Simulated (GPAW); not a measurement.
# Zn (P6_3/mmc) in GPAW: equation of state

Aim: energy against volume of Zn in PBEsol, for its equilibrium volume and stiffness.

Everything below comes from runs of GPAW 26.7.0. Logs are shortened: lines on timing, memory, paths and dates and some standing lists are left out, and cuts for length are marked. The log counts tension as positive stress, the text compression.

### Step 1. Starting point

It takes space group P6_3/mmc (No. 194, hexagonal). The conventional cell has a = 2.670 Å, b = 2.670 Å, c = 4.966 Å, α = 90.00°, β = 90.00°, γ = 120.00°. Around Zn (site symmetry -6m2) lie 12 Zn at 2.67 to 2.92 Å.

### Step 2. Equation of state, PBEsol

Input file run.py:

```python
from ase import Atoms
from ase.eos import EquationOfState
from ase.io import Trajectory
from ase.units import GPa
from gpaw import GPAW, PW, setup_paths

setup_paths.insert(0, '.')

atoms = Atoms(['Zn', 'Zn'],
              cell=[[2.67, 0.0, 0.0],
                    [-1.335, 2.3122878281, 0.0],
                    [0.0, 0.0, 4.966]],
              scaled_positions=[[0.6666666667, 0.3333333333, 0.75],
                                [0.3333333333, 0.6666666667, 0.25]],
              pbc=True)

traj = Trajectory('eos.traj', 'w')
volumes, energies = [], []
for x in [0.94, 0.96, 0.98, 1.0, 1.02, 1.04, 1.06]:
    a = atoms.copy()
    a.set_cell(atoms.cell * x**(1 / 3), scale_atoms=True)
    calc = GPAW(mode=PW(600),
                xc='PBEsol',
                kpts={'size': (11, 11, 6), 'gamma': True},
                occupations={'name': 'fermi-dirac', 'width': 0.05},
                nbands=21,
                convergence={'density': 1e-05, 'energy': 1e-05},
                maxiter=150,
                txt=f'eos-{x:.2f}.txt')
    a.calc = calc
    energies.append(a.get_potential_energy(force_consistent=True))
    volumes.append(a.get_volume())
    p = -a.get_stress()[:3].mean() / GPa
    calc.write(f'eos-{x:.2f}.gpw')
    traj.write(a)
    print(f'{x:.2f} {volumes[-1]:10.4f} A^3 {energies[-1]:14.6f} eV {p:9.3f} GPa', flush=True)

v0, e0, B = EquationOfState(volumes, energies, eos='birchmurnaghan').fit()
print(f'V0 = {v0:.4f} A^3, E0 = {e0:.6f} eV, B0 = {B / GPa:.2f} GPa')
```

Potentials or basis: PAW data sets generated in the run's folder for this functional, pw.

Started as:

```console
> gpaw-setup -f PBEsol Zn
> OMP_NUM_THREADS=1 python run.py
```

The log of the run:

```text
__  _  _
 | _ |_)|_||  |
 |__||  | ||/\| - 26.7.0

Input parameters:
  mode=PW(ecut=600.0),
  convergence={'density': 1e-05, 'energy': 1e-05},
  kpts=MonkhorstPack(size=(11, 11, 6), gamma=True),
  maxiter=150,
  nbands=21,
  occupations=Occupations(name='fermi-dirac', width=0.05),
  xc=XC(name='PBEsol')

Diagonalizing LCAO Hamiltonian
Converting LCAO to pw mode

          Zn

        Zn

Atoms  # Å, Bohr magnetons
|   | symbol |         x |        y |        z |    initial magnetic moments |
|---|--------|-----------|----------|----------|-----------------------------|
| 0 |     Zn |  1.316957 | 0.760346 | 3.674163 | ( 0.0000,  0.0000,  0.0000) |
| 1 |     Zn | -0.000000 | 1.520691 | 1.224721 | ( 0.0000,  0.0000,  0.0000) |

Unit cell  # Å
| periodic |         x |        y |        z |  lengths |     angles |
|----------|-----------|----------|----------|----------|------------|
|      yes |  2.633914 | 0.000000 | 0.000000 | 2.633914 |  90.000000 |
|      yes | -1.316957 | 2.281037 | 0.000000 | 2.633914 |  90.000000 |
|      yes |  0.000000 | 0.000000 | 4.898884 | 4.898884 | 120.000000 |

Number of symmetries: 12
Symmetry operations  # r_c * U_cc + t_c -> r_c
|    | kind |            matrix            |
|----|------|------------------------------|
|  0 |  σ   |  1, 1, 0,  0,-1, 0,  0, 0, 1 |
|  1 |  S6  |  1, 1, 0, -1, 0, 0,  0, 0,-1 |
|  2 |  E   |  1, 0, 0,  0, 1, 0,  0, 0, 1 |
|  3 |  C2  |  1, 0, 0, -1,-1, 0,  0, 0,-1 |
|  4 |  C2  |  0, 1, 0,  1, 0, 0,  0, 0,-1 |
|  5 |  C3  |  0, 1, 0, -1,-1, 0,  0, 0, 1 |
|  6 |  S6  |  0,-1, 0,  1, 1, 0,  0, 0,-1 |
|  7 |  σ   |  0,-1, 0, -1, 0, 0,  0, 0, 1 |
|  8 |  σ   | -1, 0, 0,  1, 1, 0,  0, 0, 1 |
|  9 |  i   | -1, 0, 0,  0,-1, 0,  0, 0,-1 |
| 10 |  C3  | -1,-1, 0,  1, 0, 0,  0, 0, 1 |
| 11 |  C2  | -1,-1, 0,  0, 1, 0,  0, 0,-1 |

BZ-sampling:
  Number of BZ points: 726
  Number of IBZ points: 84

  Monkhorst-Pack size: [11, 11, 6]
  Monkhorst-Pack shift: [0.0, 0.0, 0.08333333333333333]

K-points  # in reciprocal-cell coordinates
|     |                                coordinates |     weight |
|-----|--------------------------------------------|------------|
|   0 | (  0.00000000,   0.00000000,   0.00000000) | 0.00137741 |
|   1 | (  0.00000000,   0.00000000,   0.16666667) | 0.00275482 |
|   2 | (  0.00000000,   0.00000000,   0.33333333) | 0.00275482 |
|   3 | (  0.00000000,   0.00000000,   0.50000000) | 0.00137741 |
|   4 | (  0.09090909,   0.00000000,  -0.33333333) | 0.00826446 |
|   5 | (  0.09090909,   0.00000000,  -0.16666667) | 0.00826446 |
|   6 | (  0.09090909,   0.00000000,   0.00000000) | 0.00826446 |
|   7 | (  0.09090909,   0.00000000,   0.16666667) | 0.00826446 |
|   8 | (  0.09090909,   0.00000000,   0.33333333) | 0.00826446 |
|   9 | (  0.09090909,   0.00000000,   0.50000000) | 0.00826446 |
| ... |                                            |            |
|  83 | (  0.45454545,   0.45454545,   0.50000000) | 0.00826446 |

Plane wave coefficients: 996
Cutoff: 600.0 eV

Spin-components: 1 (collinear spins)
Bands:           21
Projectors:      12
Spin-degeneracy: 2
Datatype:        complex128

Parallelization:
  kpt:    1
  domain: 1
  band:   1

Density:
  Valence electrons: 24.0
  Components: 1
  Grid points: [15 15 28]
  Charge: 0.0  # |e|

Potential:
  Grid points: [15 15 28]

species:
  Zn:
    name:    Zinc
    Z:       30.0
    valence: 12
    core:    18
    charge:  0.0  # [|e|]
    compensation charges:
      type: gauss
      rc: 0.37  # [Å]
      lmax: 2
    cutoffs:
      filter: 2.14  # [Å]
      core: 2.28  # [Å]
    projectors
    | kind |    occ | energy [eV] | rcut [Å] |
    |------|--------|-------------|----------|
    |   4s |  2.000 |      -5.996 |    1.286 |
    |   4p |  0.000 |      -1.076 |    1.270 |
    |   3d | 10.000 |     -10.170 |    1.180 |
    |    s |        |      21.215 |    1.286 |
    |    p |        |      26.135 |    1.270 |
    |    d |        |      17.041 |    1.180 |

    Using partial waves for Zn as LCAO basis

Reference energy: -97645.491220  # eV

eigensolver:
  PPCG
  Converge bands: occupied
  niter=2

density mixing:
  MSR1-Mixer
  Pratt-step length: 0.05
  Maximum mixing coefficient: 0.75
  Old densities: 10
  SVD Regularization: 0.005
  Good broyden scale: 1.0
  Trust region scale: 1.0
  Backstep threshold: 4.0
  History deletion threshold: 6.0
  Fourier metric: weight=20.0, sigma=0.015

occupation numbers:
  Fermi-Dirac:
    width: 0.0500  # eV

poisson solver:
  ecut: 4800.0  # eV

xc functional:
  name: PBEsol with 2 nearest neighbor stencil

convergence criteria:
- Maximum integral of absolute [dens]ity change: 1e-05 electrons / valence electron
- Maximum [total energy] change in last 3 cyles: 1e-05 eV / valence electron
- Maximum integral of absolute [eigenst]ate change: 4e-08 eV^2 / valence electron
maximum number of iterations: 150

SCF iterations
|iter     | |      energy | eigst |  dens |
|---------|-|-------------|-------|-------|
|iter:   1| |   -3.507754 | +0.24 |       |
|iter:   2| |   -3.446602 | -2.65 | -1.38 |
|iter:   3| |   -3.300711 | -1.72 | -1.43 |
|iter:   4| |   -3.304406 | -3.27 | -1.90 |
|iter:   5| |   -3.305567 | -3.28 | -2.24 |
|iter:   6| |   -3.305636 | -5.12 | -3.60 |
|iter:   7| |   -3.305650c| -5.89 | -3.79 |
|iter:   8| |   -3.305650c| -7.43c| -4.45 |
|iter:   9| |   -3.305650c| -8.14c| -4.87 |
|iter:  10| |   -3.305650c| -8.14c| -5.73c|

Converged in 10 steps
Energy contributions relative to reference atoms: (reference = -97645.491220)

Energy contributions:
  Kinetic:          -5.720277
  Coulomb:           8.813836
  Zero:             -0.067885
  External:          0.000000
  Xc:               -6.328966
  Entropy:          -0.004716
  Spinorbit:         0.000000
  ----------------------------
  Free energy:      -3.308008
  Extrapolated:     -3.305650

dipole moment: (-0.000000, -0.000000, -0.000000)  # |e|*Ang

Fermi level: 6.696
Eigenvalues  # (at kpt = [0.000, 0.000, 0.000])
| band index |      eig [eV] | occ [0-2] |
|------------|---------------|-----------|
|          0 |        -3.825 |     2.000 |
|        ... |               |           |
|          5 |        -0.810 |     2.000 |
|          6 |        -0.810 |     2.000 |
|          7 |        -0.462 |     2.000 |
|          8 |        -0.462 |     2.000 |
|          9 |        -0.242 |     2.000 |
|         10 |        -0.242 |     2.000 |
[... 8 lines left out ...]
|         19 |        26.250 |     0.000 |
|         20 |        27.479 |     0.000 |

No gap
No difference between direct/indirect transitions

Stress tensor  # eV/Ang^3
|        x |        y |        z |
|----------|----------|----------|
| 0.015434 | 0.000000 | 0.000000 |
| 0.000000 | 0.015434 | 0.000000 |
| 0.000000 | 0.000000 | 0.024798 |

# Writing to eos-0.96.gpw (mode='')
```

Run time: 82 s. Hardware: 1 thread of AMD EPYC 9R45 (Zen 5), shared host; peak memory 0.31 GiB.

What came out:

* Equilibrium volume: 14.22 Å³/atom (rough: see the caveat)
* Bulk modulus at fixed shape and positions: 93 GPa (rough)

Energy against volume, from the lowest point:
| volume (Å³/atom) | energy (meV/atom) |
| --- | --- |
| 14.410 | 0.00 |
| 14.716 | 4.02 |
| 15.023 | 11.12 |
| 15.330 | 20.93 |
| 15.636 | 33.09 |
| 15.943 | 47.31 |
| 16.249 | 63.30 |

Caveat: the minimum lies near or beyond the end of the volumes run; the cell was scaled at fixed shape and fractional positions, which overstates the stiffness of a crystal with free parameters, most of all of layers and chains.
